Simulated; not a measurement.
The following input was run with an electronic-structure code.

```yaml
crystal:
  lattice:
    - [-2.1336117291, 2.1336117291, 3.2999992421]
    - [2.1336117291, -2.1336117291, 3.2999992421]
    - [2.1336117291, 2.1336117291, -3.2999992421]
  atoms:
    - { symbol: B, position: [0.75, 0.25, 0.5] }
    - { symbol: P, position: [0.0, 0.0, 0.0] }
    - { symbol: O, position: [0.3867711368, 0.2749665874, 0.4075785953] }
    - { symbol: O, position: [0.7250334126, 0.1326120079, 0.1118045493] }
    - { symbol: O, position: [0.8673879921, 0.9791925415, 0.5924214047] }
    - { symbol: O, position: [0.0208074585, 0.6132288632, 0.8881954507] }
basis:
  ecutwfc: 420
kpoints:
  mp_grid: { grid: [8, 8, 8] }
hamiltonian:
  xc: pbe
scf:
  occupations: { method: gaussian, width: 0.02 }
output:
  forces: true
  stress: true
  eigenvalues: true
relax:
  adjacent_minimum: "off"
  f_tol: 0.01
  max_steps: 30
  cell: { stress_tol: 0.1, fix: [volume] }
```

Launched with
```bash
dft run input.yaml --threads 1 --pin off --max-ram 2560MiB --backend cpu --events-out ev --progress --plain --runs-dir out
```

Theory: DFT PBE, scalar-relativistic, plane waves, PAW.

Part of what the program printed, abridged (iterations and final results):

```
SCF iter   1: F=—  HF=-3185.016411 eV  |F-HF|=—  |Δ(HF+E_count)|=         —  Δρ=1.73e-3  dr2=5.51e-4  ethr=1.77e-3  ⟨swp⟩=7.9  Hψ=11065  notcnv=0
SCF iter   2: F=—  HF=-3185.018539 eV  |F-HF|=—  |Δ(HF+E_count)|=   2.13e-3  Δρ=1.13e-3  dr2=4.28e-4  ethr=1.72e-6  ⟨swp⟩=3.5  Hψ=4678  notcnv=0  defer=153
SCF iter   3: F=—  HF=-3185.018768 eV  |F-HF|=—  |Δ(HF+E_count)|=   2.29e-4  Δρ=5.86e-4  dr2=4.79e-5  ethr=1.34e-6  ⟨swp⟩=2.2  Hψ=2438  notcnv=0  defer=153
SCF iter   4: F=—  HF=-3185.018963 eV  |F-HF|=—  |Δ(HF+E_count)|=   1.95e-4  Δρ=1.32e-4  dr2=9.31e-6  ethr=1.50e-7  ⟨swp⟩=2.0  Hψ=2846  notcnv=0  defer=153
SCF iter   5: F=—  HF=-3185.018965 eV  |F-HF|=—  |Δ(HF+E_count)|=   1.42e-6  Δρ=6.97e-5  dr2=2.37e-6  ethr=2.91e-8  ⟨swp⟩=2.4  Hψ=2519  notcnv=0  defer=153
SCF iter   6: F=—  HF=-3185.018964 eV  |F-HF|=—  |Δ(HF+E_count)|=   4.70e-7  Δρ=2.83e-5  dr2=3.79e-7  ethr=7.41e-9  ⟨swp⟩=2.5  Hψ=2581  notcnv=0  defer=153
SCF iter   7: F=-3185.018964 eV  HF=-3185.018964 eV  |F-HF|=7.69e-10  |Δ(HF+E_count)|=   1.16e-7  Δρ=2.59e-6  dr2=1.98e-9  ethr=3.13e-10  ⟨swp⟩=10.7  Hψ=8627  notcnv=0
SCF 1 converged in 7 iterations: F = -3185.018964 eV  dr2 = 1.98e-9
relax step   1: F+E_penalty+E_count = -3185.01896412 eV  Δ(F+E_penalty+E_count) = +0.000e0 eV  max|allowed force component| = 4.834e-1 eV/Å  Δτ_max = 0.0000 Å  P = +11.419 GPa  Ω = 60.090 Å³  fix = [volume]  reactions: volume +11.419 GPa (7 SCF iters, dr2 threshold 1.00e-7 eV, accepted)
Basis set: ecut = 420 eV, 1171 PW (Γ), exchange–correlation on 60×60×60 points (8 copies of the dense FFT grid, shifted against one another)
Initial density: handed on by an earlier stage of this run
Initial wavefunctions: those handed on with the density
SCF iter   1: F=—  HF=-3185.036973 eV  |F-HF|=—  |Δ(HF+E_count)|=         —  Δρ=2.76e-3  dr2=2.60e-3  ethr=7.82e-6  ⟨swp⟩=2.7  Hψ=11286  notcnv=0
SCF iter   2: F=—  HF=-3185.035987 eV  |F-HF|=—  |Δ(HF+E_count)|=   9.86e-4  Δρ=9.25e-4  dr2=1.85e-4  ethr=7.82e-6  ⟨swp⟩=2.1  Hψ=3052  notcnv=0
SCF iter   3: F=—  HF=-3185.035973 eV  |F-HF|=—  |Δ(HF+E_count)|=   1.41e-5  Δρ=3.85e-4  dr2=2.65e-5  ethr=5.77e-7  ⟨swp⟩=2.0  Hψ=2667  notcnv=0
SCF iter   4: F=—  HF=-3185.035972 eV  |F-HF|=—  |Δ(HF+E_count)|=   3.49e-7  Δρ=1.45e-4  dr2=2.81e-6  ethr=8.28e-8  ⟨swp⟩=2.0  Hψ=2748  notcnv=0
SCF iter   5: F=-3185.035973 eV  HF=-3185.035973 eV  |F-HF|=1.03e-7  |Δ(HF+E_count)|=   1.12e-6  Δρ=2.44e-5  dr2=2.20e-7  ethr=1.87e-9  ⟨swp⟩=7.2  Hψ=8264  notcnv=0
SCF 2 converged in 5 iterations: F = -3185.035973 eV  dr2 = 2.20e-7
relax step   2: F+E_penalty+E_count = -3185.03597320 eV  Δ(F+E_penalty+E_count) = -1.701e-2 eV  max|allowed force component| = 3.426e-1 eV/Å  Δτ_max = 0.0103 Å  P = +9.721 GPa  Ω = 60.090 Å³  energy of the carried Pulay correction = -4.997e-17 eV  fix = [volume]  reactions: volume +9.721 GPa (5 SCF iters, dr2 threshold 6.00e-7 eV, accepted)
Basis set: ecut = 420 eV, 1179 PW (Γ), exchange–correlation on 60×60×60 points (8 copies of the dense FFT grid, shifted against one another)
SCF iter   1: F=—  HF=-3185.056903 eV  |F-HF|=—  |Δ(HF+E_count)|=         —  Δρ=6.21e-3  dr2=1.31e-2  ethr=4.11e-5  ⟨swp⟩=2.7  Hψ=11767  notcnv=0
SCF iter   2: F=—  HF=-3185.051870 eV  |F-HF|=—  |Δ(HF+E_count)|=   5.03e-3  Δρ=2.04e-3  dr2=8.79e-4  ethr=4.08e-5  ⟨swp⟩=2.9  Hψ=3204  notcnv=0
SCF iter   3: F=—  HF=-3185.051782 eV  |F-HF|=—  |Δ(HF+E_count)|=   8.85e-5  Δρ=8.50e-4  dr2=1.20e-4  ethr=2.75e-6  ⟨swp⟩=2.1  Hψ=2881  notcnv=0
SCF iter   4: F=—  HF=-3185.051785 eV  |F-HF|=—  |Δ(HF+E_count)|=   3.64e-6  Δρ=3.21e-4  dr2=1.39e-5  ethr=3.76e-7  ⟨swp⟩=2.0  Hψ=2671  notcnv=0
SCF iter   5: F=—  HF=-3185.051790 eV  |F-HF|=—  |Δ(HF+E_count)|=   4.78e-6  Δρ=6.17e-5  dr2=1.46e-6  ethr=4.34e-8  ⟨swp⟩=2.8  Hψ=3015  notcnv=0
SCF iter   6: F=-3185.051790 eV  HF=-3185.051790 eV  |F-HF|=8.44e-9  |Δ(HF+E_count)|=   1.78e-7  Δρ=1.09e-5  dr2=1.98e-8  ethr=1.87e-9  ⟨swp⟩=7.5  Hψ=8411  notcnv=0
SCF 3 converged in 6 iterations: F = -3185.051790 eV  dr2 = 1.98e-8
relax step   3: F+E_penalty+E_count = -3185.05178976 eV  Δ(F+E_penalty+E_count) = -1.582e-2 eV  max|allowed force component| = 3.263e-2 eV/Å  Δτ_max = 0.0228 Å  P = +5.974 GPa  Ω = 60.090 Å³  energy of the carried Pulay correction = +1.999e-16 eV  fix = [volume]  reactions: volume +5.974 GPa (6 SCF iters, dr2 threshold 6.00e-7 eV, accepted)
SCF iter   1: F=—  HF=-3185.051666 eV  |F-HF|=—  |Δ(HF+E_count)|=         —  Δρ=9.67e-4  dr2=5.50e-4  ethr=1.64e-6  ⟨swp⟩=2.1  Hψ=9797  notcnv=0
SCF iter   2: F=—  HF=-3185.051481 eV  |F-HF|=—  |Δ(HF+E_count)|=   1.85e-4  Δρ=3.37e-4  dr2=3.81e-5  ethr=1.64e-6  ⟨swp⟩=2.0  Hψ=3062  notcnv=0
SCF iter   3: F=—  HF=-3185.051478 eV  |F-HF|=—  |Δ(HF+E_count)|=   3.55e-6  Δρ=1.81e-4  dr2=4.01e-6  ethr=1.19e-7  ⟨swp⟩=2.1  Hψ=2572  notcnv=0
SCF iter   4: F=—  HF=-3185.051478 eV  |F-HF|=—  |Δ(HF+E_count)|=   9.40e-7  Δρ=6.08e-5  dr2=8.52e-7  ethr=1.25e-8  ⟨swp⟩=2.0  Hψ=2886  notcnv=0
SCF iter   5: F=-3185.051478 eV  HF=-3185.051478 eV  |F-HF|=1.07e-8  |Δ(HF+E_count)|=   5.80e-8  Δρ=1.24e-5  dr2=1.78e-8  ethr=3.56e-10  ⟨swp⟩=4.1  Hψ=7897  notcnv=0
SCF 4 converged in 5 iterations: F = -3185.051478 eV  dr2 = 1.78e-8
relax step   4: F+E_penalty+E_count = -3185.05147844 eV  Δ(F+E_penalty+E_count) = +3.113e-4 eV  max|allowed force component| = 9.633e-2 eV/Å  Δτ_max = 0.0030 Å  P = +5.892 GPa  Ω = 60.090 Å³  energy of the carried Pulay correction = +9.995e-17 eV  fix = [volume]  (5 SCF iters, dr2 threshold 1.14e-7 eV, rejected (line search))
SCF iter   1: F=—  HF=-3185.052010 eV  |F-HF|=—  |Δ(HF+E_count)|=         —  Δρ=7.02e-4  dr2=3.01e-4  ethr=8.99e-7  ⟨swp⟩=2.0  Hψ=9645  notcnv=0
SCF iter   2: F=—  HF=-3185.051907 eV  |F-HF|=—  |Δ(HF+E_count)|=   1.03e-4  Δρ=2.40e-4  dr2=1.99e-5  ethr=8.99e-7  ⟨swp⟩=2.0  Hψ=2696  notcnv=0
SCF iter   3: F=—  HF=-3185.051908 eV  |F-HF|=—  |Δ(HF+E_count)|=   6.70e-7  Δρ=1.29e-4  dr2=2.01e-6  ethr=6.23e-8  ⟨swp⟩=2.1  Hψ=2539  notcnv=0
SCF iter   4: F=—  HF=-3185.051908 eV  |F-HF|=—  |Δ(HF+E_count)|=   4.41e-7  Δρ=4.32e-5  dr2=4.41e-7  ethr=6.29e-9  ⟨swp⟩=2.0  Hψ=2705  notcnv=0
SCF iter   5: F=—  HF=-3185.051908 eV  |F-HF|=—  |Δ(HF+E_count)|=   3.63e-8  Δρ=8.77e-6  dr2=8.94e-9  ethr=1.38e-9  ⟨swp⟩=2.0  Hψ=2766  notcnv=0
SCF iter   6: F=-3185.051908 eV  HF=-3185.051908 eV  |F-HF|=8.41e-11  |Δ(HF+E_count)|=   6.30e-9  Δρ=1.09e-6  dr2=1.60e-10  ethr=1.00e-12  ⟨swp⟩=5.3  Hψ=8788  notcnv=0
SCF 5 converged in 6 iterations: F = -3185.051908 eV  dr2 = 1.60e-10
relax step   5: F+E_penalty+E_count = -3185.05190761 eV  Δ(F+E_penalty+E_count) = -1.178e-4 eV  max|allowed force component| = 5.730e-3 eV/Å  Δτ_max = 0.0009 Å  P = +5.929 GPa  Ω = 60.090 Å³  energy of the carried Pulay correction = -1.499e-16 eV  fix = [volume]  reactions: volume +5.929 GPa (6 SCF iters, accepted)
SCF iter   1: F=—  HF=-3185.051963 eV  |F-HF|=—  |Δ(HF+E_count)|=         —  Δρ=1.94e-4  dr2=1.20e-5  ethr=2.75e-8  ⟨swp⟩=3.9  Hψ=11216  notcnv=0
SCF iter   2: F=—  HF=-3185.051965 eV  |F-HF|=—  |Δ(HF+E_count)|=   1.95e-6  Δρ=8.73e-5  dr2=1.66e-6  ethr=2.75e-8  ⟨swp⟩=2.2  Hψ=2669  notcnv=0
SCF iter   3: F=—  HF=-3185.051965 eV  |F-HF|=—  |Δ(HF+E_count)|=   1.96e-7  Δρ=2.23e-5  dr2=1.33e-7  ethr=5.17e-9  ⟨swp⟩=2.7  Hψ=3099  notcnv=0
SCF iter   4: F=-3185.051965 eV  HF=-3185.051965 eV  |F-HF|=1.10e-8  |Δ(HF+E_count)|=   5.04e-9  Δρ=8.52e-6  dr2=2.21e-8  ethr=1.96e-10  ⟨swp⟩=6.8  Hψ=7806  notcnv=0
SCF 6 converged in 4 iterations: F = -3185.051965 eV  dr2 = 2.21e-8
relax step   6: F+E_penalty+E_count = -3185.05196538 eV  Δ(F+E_penalty+E_count) = -5.778e-5 eV  max|allowed force component| = 3.891e-3 eV/Å  Δτ_max = 0.0006 Å  P = +5.929 GPa  Ω = 60.090 Å³  energy of the carried Pulay correction = +9.995e-17 eV  fix = [volume]  reactions: volume +5.929 GPa (4 SCF iters, dr2 threshold 6.29e-8 eV, accepted)
Initial wavefunctions: pseudopotential atomic-orbital guess (no wavefunctions were taken with the density)
SCF iter   1: F=—  HF=-3185.052077 eV  |F-HF|=—  |Δ(HF+E_count)|=         —  Δρ=1.21e-4  dr2=7.02e-7  ethr=1.57e-6  ⟨swp⟩=3.6  Hψ=16019  notcnv=0
SCF iter   2: F=—  HF=-3185.052143 eV  |F-HF|=—  |Δ(HF+E_count)|=   6.68e-5  Δρ=5.97e-5  dr2=1.58e-7  ethr=2.19e-9  ⟨swp⟩=3.5  Hψ=3356  notcnv=0
SCF iter   3: F=—  HF=-3185.052164 eV  |F-HF|=—  |Δ(HF+E_count)|=   2.10e-5  Δρ=8.08e-6  dr2=2.16e-8  ethr=4.94e-10  ⟨swp⟩=2.0  Hψ=2913  notcnv=0
SCF iter   4: F=—  HF=-3185.052164 eV  |F-HF|=—  |Δ(HF+E_count)|=   5.57e-8  Δρ=1.45e-6  dr2=3.90e-10  ethr=6.74e-11  ⟨swp⟩=2.0  Hψ=2685  notcnv=0
SCF iter   5: F=-3185.052164 eV  HF=-3185.052164 eV  |F-HF|=4.68e-11  |Δ(HF+E_count)|=   4.45e-9  Δρ=3.99e-7  dr2=1.47e-10  ethr=1.00e-12  ⟨swp⟩=5.9  Hψ=7420  notcnv=0
SCF 7 converged in 5 iterations: F = -3185.052164 eV  dr2 = 1.47e-10
SCF converged after 5 iterations
Free energy (F): -3185.052164 eV
Harris-Foulkes:  -3185.052164 eV  (|F-HF|=4.68e-11)
Internal energy: -3185.052164 eV  (E = F + TS)
E sigma→0 (E₀):  -3185.052164 eV
Fermi energy:    7.225162 eV
--- Per-component energies (eV) ---
  E_band       = -124.295159
  E_kinetic    = 841.163662
  E_local      = -1877.897367  (includes V_loc(G=0)·N_el)
  E_nonlocal   = 234.077789
  E_hartree    = 657.085078
  E_xc         = -391.086976
  E_vxc        = -478.671058  (∫ρ·V_xc dr)
  E_paw        = -1283.546439  (= ΣΔE_a)
  E_vpaw       = -157.148470  (= ΣTr[D̂ρ^β])
  E_aug_tail   = 0.010181  (compensation charges beyond the density's cutoff)
  E_ewald      = -1364.858091
  E_smearing   =  0.000000  (= −TS)
--- Forces (eV/Å), atoms counted from 1 ---
  atom   1  B      0.00000000     0.00000000     0.00000000
  atom   2  P      0.00000000     0.00000000     0.00000000
  atom   3  O      0.00245630    -0.00368887     0.00131306
  atom   4  O     -0.00368887    -0.00245630    -0.00131306
  atom   5  O     -0.00245630     0.00368887     0.00131306
  atom   6  O      0.00368887     0.00245630    -0.00131306
--- Stress (GPa, compression-positive) ---
        5.921271       0.000026       0.000000
       -0.000026       5.921271       0.000000
        0.000000       0.000000       5.997233
  P = ⅓ Tr σ = 5.9466 GPa (59.466 kbar)
--- Band table (eV; the first three rows and the last of 78) ---
  k-point 0: bands = ["-17.7604", "-14.3699", "-14.3699", "-14.1444", "-7.1206", "-3.5258", "-3.5258", "-2.7995", "0.0180", "1.1212", "1.4447", "2.3585", "2.3585", "2.4951", "3.0284", "3.0284", "11.0045", "11.8206", "14.3640", "14.3640", "16.1074", "17.4721"]
  k-point 1: bands = ["-17.6609", "-14.5355", "-14.3926", "-14.1736", "-6.9465", "-3.7156", "-3.3923", "-2.6276", "-0.0883", "1.2384", "1.5363", "2.0768", "2.3278", "2.3651", "3.0457", "3.0805", "11.4216", "12.0791", "14.2037", "14.3049", "15.8662", "17.1025"]
  k-point 2: bands = ["-17.3768", "-14.9558", "-14.4432", "-14.2609", "-6.4823", "-4.0980", "-3.0379", "-2.3347", "-0.3164", "1.2465", "1.4966", "1.6078", "2.2301", "2.4614", "3.0998", "3.1994", "12.3078", "12.6488", "13.7955", "14.3292", "15.7072", "16.6844"]
  k-point 77: bands = ["-16.7261", "-15.8139", "-14.4832", "-14.4832", "-4.7941", "-4.3274", "-2.5112", "-2.5112", "0.3793", "0.8027", "1.1533", "1.1533", "1.2082", "1.3148", "3.4300", "3.4300", "12.6677", "12.6677", "13.4514", "13.5306", "16.4032", "17.2068"]
--- Relaxed structure (6 steps of the walk, 5 accepted, 1 SCFs on fresh bases) ---
  F+E_penalty+E_count = -3185.05216448 eV   max|allowed force component| = 3.689e-3 eV/Å   (the final SCF, on the basis selected at the relaxed cell)
  cell:  # Å, volume = 60.0903 Å³
    - [-2.12309965, 2.12309965, 3.33275862]
    - [2.12309965, -2.12309965, 3.33275862]
    - [2.12309965, 2.12309965, -3.33275862]
  atoms:
    - { symbol: B, position: [0.75, 0.24999999, 0.5] }
    - { symbol: P, position: [0.0, 0.0, 0.0] }
    - { symbol: O, position: [0.38726492, 0.28277909, 0.41596104] }
    - { symbol: O, position: [0.71722090, 0.13318194, 0.10448582] }
    - { symbol: O, position: [0.86681805, 0.97130388, 0.58403895] }
    - { symbol: O, position: [0.02869611, 0.61273507, 0.89551417] }
```

The relaxation met its thresholds.

The run took 87 s on 1 thread of Arm Neoverse V1 (shared host), peak memory 0.4 GiB.